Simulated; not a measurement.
Input for the program (plane-wave DFT, PAW):

```yaml
crystal:
  lattice:
    - [4.2729048574, 0.0, 0.0]
    - [0.0, 4.2729048574, 0.0]
    - [0.0, 0.0, 4.378]
  atoms:
    - { symbol: P, position: [0.0, 0.0, 0.0] }
basis:
  ecutwfc: 420
kpoints:
  mp_grid: { grid: [4, 4, 4] }
hamiltonian:
  xc: pbesol
  dispersion: d3bj
scf:
  occupations: { method: gaussian, width: 0.1 }
output:
  forces: true
  stress: true
  eigenvalues: true
```

Launched with
```bash
dft run input.yaml --threads 1 --pin off --max-ram 2560MiB --backend cpu --events-out ev --progress --plain --runs-dir out
```

All numbers below come from DFT PBEsol+D3(BJ), scalar-relativistic, plane waves, PAW.

Abridged output:

```
Pseudopotentials: kind: paw
Pseudopotential: P, paw, valence charge 5, recommended cutoff 420 eV (normal)
Functional definition: PBEsol
Crystal: 1 atom, lattice volume = 79.932 Å³
Basis set: ecut = 420 eV, 1567 PW (Γ), exchange–correlation on 60×60×60 points (8 copies of the dense FFT grid, shifted against one another)
Bands: 7, of which v1, the nominal top of the filled ones, is band 3 counted from 1 (2 counted from 0)
Symmetry: 16 space group operations
Space group: P4/mmm (ITA 123), of the structure as read, at distance tolerance 4.3e-5 Å
k-points: 18 of 64
Initial density: superposition of atomic densities (neutral atoms: chi_scale 0, normalization atom), corrected by the library's trained network
Initial wavefunctions: pseudopotential atomic-orbital guess
Functional: x = pbesol(κ = 0.804, μ = 0.12345679), c = pbesol(β = 0.046)
SCF iter   1: F=—  HF=-735.435128 eV  |F-HF|=—  |Δ(HF+E_count)|=         —  Δρ=1.98e-3  dr2=7.55e-3  ethr=1.77e-3  ⟨swp⟩=5.4  Hψ=1025  notcnv=0
SCF iter   2: F=—  HF=-735.435414 eV  |F-HF|=—  |Δ(HF+E_count)|=   2.86e-4  Δρ=1.37e-3  dr2=3.28e-3  ethr=1.51e-4  ⟨swp⟩=2.7  Hψ=364  notcnv=0  defer=3
SCF iter   3: F=—  HF=-735.435867 eV  |F-HF|=—  |Δ(HF+E_count)|=   4.53e-4  Δρ=1.99e-3  dr2=3.52e-3  ethr=6.56e-5  ⟨swp⟩=2.2  Hψ=166  notcnv=0  defer=3
SCF iter   4: F=—  HF=-735.435342 eV  |F-HF|=—  |Δ(HF+E_count)|=   5.25e-4  Δρ=3.32e-4  dr2=1.02e-4  ethr=6.56e-5  ⟨swp⟩=2.4  Hψ=152  notcnv=0  defer=3
SCF iter   5: F=—  HF=-735.435543 eV  |F-HF|=—  |Δ(HF+E_count)|=   2.01e-4  Δρ=6.55e-5  dr2=8.04e-6  ethr=2.04e-6  ⟨swp⟩=2.2  Hψ=176  notcnv=0  defer=3
SCF iter   6: F=—  HF=-735.435556 eV  |F-HF|=—  |Δ(HF+E_count)|=   1.34e-5  Δρ=1.47e-5  dr2=4.03e-7  ethr=1.61e-7  ⟨swp⟩=2.1  Hψ=175  notcnv=0  defer=3
SCF iter   7: F=-735.435556 eV  HF=-735.435556 eV  |F-HF|=6.02e-9  |Δ(HF+E_count)|=   2.35e-7  Δρ=1.41e-6  dr2=3.04e-9  ethr=2.00e-9  ⟨swp⟩=7.6  Hψ=776  notcnv=0
SCF 1 converged in 7 iterations: F = -735.435556 eV  dr2 = 3.04e-9
SCF converged after 7 iterations
Free energy (F): -735.435556 eV
Harris-Foulkes:  -735.435556 eV  (|F-HF|=6.02e-9)
Internal energy: -735.393838 eV  (E = F + TS)
E sigma→0 (E₀):  -735.414697 eV
Entropy (-TS):   -0.041719 eV (-41.719 meV/atom)
Fermi energy:    -2.823155 eV
--- Per-component energies (eV) ---
  E_band       = -32.059132
  E_kinetic    = 61.665587
  E_local      = -139.923927  (includes V_loc(G=0)·N_el)
  E_nonlocal   = 33.778416
  E_hartree    = 35.937466
  E_xc         = -54.373889
  E_vxc        = -51.942365  (∫ρ·V_xc dr)
  E_paw        = -553.909782  (= ΣΔE_a)
  E_vpaw       = -7.511265  (= ΣTr[D̂ρ^β])
  E_aug_tail   = 0.000003  (compensation charges beyond the density's cutoff)
  E_ewald      = -118.532927
  E_disp       = -0.080881  (pairwise vdW)
  E_core_change = 0.046096  (= ΣΔE_core)
  E_smearing   = -0.041719  (= −TS)
--- Forces (eV/Å), atoms counted from 1 ---
  atom   1  P      0.00000000     0.00000000     0.00000000
--- Stress (GPa, compression-positive) ---
       -3.803947       0.000000       0.000000
        0.000000      -3.803947       0.000000
        0.000000       0.000000      -3.426765
  P = ⅓ Tr σ = -3.6782 GPa (-36.782 kbar)
--- Band table (eV; the first three rows and the last of 18) ---
  k-point 0: bands = ["-11.5486", "-2.3727", "-2.2645", "-2.2645", "1.7697", "4.5937", "4.6775"]
  k-point 1: bands = ["-11.4794", "-3.0660", "-2.2047", "-2.2047", "2.5743", "4.9495", "5.1306"]
  k-point 2: bands = ["-11.4070", "-3.6064", "-2.1425", "-2.1425", "3.6322", "4.5955", "5.3042"]
  k-point 17: bands = ["-11.0971", "-3.1406", "-3.1406", "-3.0546", "4.0043", "4.1073", "4.1073"]
```

The calculation finished and met its thresholds.

The run took 0.72 s on 1 thread of Arm Neoverse V2, with other jobs on the host, peak memory 0.27 GiB.

The k mesh is coarse.